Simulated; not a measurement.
**Equation of state of In2Pt from a dense series**

```yaml
crystal:
  lattice:
    - [0.00000, 3.18200, 3.18200]
    - [3.18200, 0.00000, 3.18200]
    - [3.18200, 3.18200, 0.00000]
  atoms:
    - { symbol: In, position: [0.25000, 0.25000, 0.25000] }
    - { symbol: In, position: [0.75000, 0.75000, 0.75000] }
    - { symbol: Pt, position: [0.00000, 0.00000, 0.00000] }
```

Atoms are numbered in the order listed.

The cell is COD entry 9009697, as deposited and not checked against the literature; nothing was relaxed.

No spin–orbit coupling, which matters for the heavy atoms here.

All numbers below come from an electronic-structure code, DFT, PBEsol, all-electron LAPW, scalar-relativistic.

The runs use a Γ-centred 11×11×11 k mesh, Fermi–Dirac smearing of 0.08 eV, basis error target 1 meV/atom, no spin polarisation.

The cell is scaled evenly. Fractional coordinates are held (clamped ions).

| V (Å³/atom) | P (GPa) |
| --- | --- |
| 20.620 | 5.52 |
| 21.049 | 2.86 |
| 21.264 | 1.65 |
| 21.479 | 0.51 |
| 21.694 | -0.56 |
| 21.908 | -1.56 |
| 22.338 | -3.38 |
| 22.767 | -4.98 |

Problem. Fit a third-order Birch–Murnaghan curve to the pressures.

Solution. P = (3B0/2)(y^(7/2) − y^(5/2))[1 + (3/4)(B0′ − 4)(y − 1)] with y = (V0/V)^(2/3) fits within 0.01 GPa for V0 = 21.580 Å³/atom, B0 = 107.4 GPa and B0′ = 5.37.

Problem. Predict the pressure at the withheld volume, 20.190 Å³/atom.

Solution. There y = 1.0454, so the fit gives 8.55 GPa; the run gave 8.53 GPa.

Timing: 9 timed runs behind this (inputs of 3 atoms) took 29 to 41 s of wall time each (median 31 s), on one thread of Intel Xeon 6975P-C (Granite Rapids). Launch command: `dft run input.yaml --threads 1 --pin off --max-ram 4096MiB --backend cpu --events-out ev --progress --plain --runs-dir out`. The hosts were shared, so the times are rough. The program was a development build.
